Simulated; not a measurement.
## TiFe: strain energy, fitted

TiFe, Pm-3m, a = 2.916 Å. The structure is a COD entry; whether it is the stable form wasn't checked. The program: PBEsol, PAW, 420 eV, Γ-centred 18×18×18 mesh on 2 atoms, Gaussian smearing 0.10 eV; no spin polarisation. Series: biaxial strain in the a-b plane, c and atoms relaxed; x is the strain in per cent. y is the free energy over the unstrained cell, V0 = 12.402 Å³/atom.

```
x (%) y (meV/atom)
 -3.0         34.05
 -2.0         14.90
 -1.0          3.67
  0.0          0.00
  1.0          3.56
  2.0             ?
  3.0         30.84
```

Problem. Fit y = c2 x² + c3 x³ to the other rows, turn c2 into a modulus, and predict the missing energy.

Solution. Least squares on the rows shown. y = 3.6052 x² − 0.059458 x³. In eV per unit strain² c2 is 36.05; M is the biaxial modulus (E = M V0 ε²): 36.05 × 160.2 / (12.402) = 466 GPa. At x = 2.0 the fit asked for gives 13.95 meV/atom. The run gave 13.98 meV/atom, so the fit is 0.03 meV/atom too low, a small miss on the scale of the series.

Wall time of the runs with 2 atoms in the input, where recorded: PBEsol single point, 5 s on one thread of Arm Neoverse V1; PBEsol cell relaxation (6 runs), 34 to 52 s each on one thread of Arm Neoverse V2. Each time covers all that its run computed. The hosts were shared, and the program was a development build.
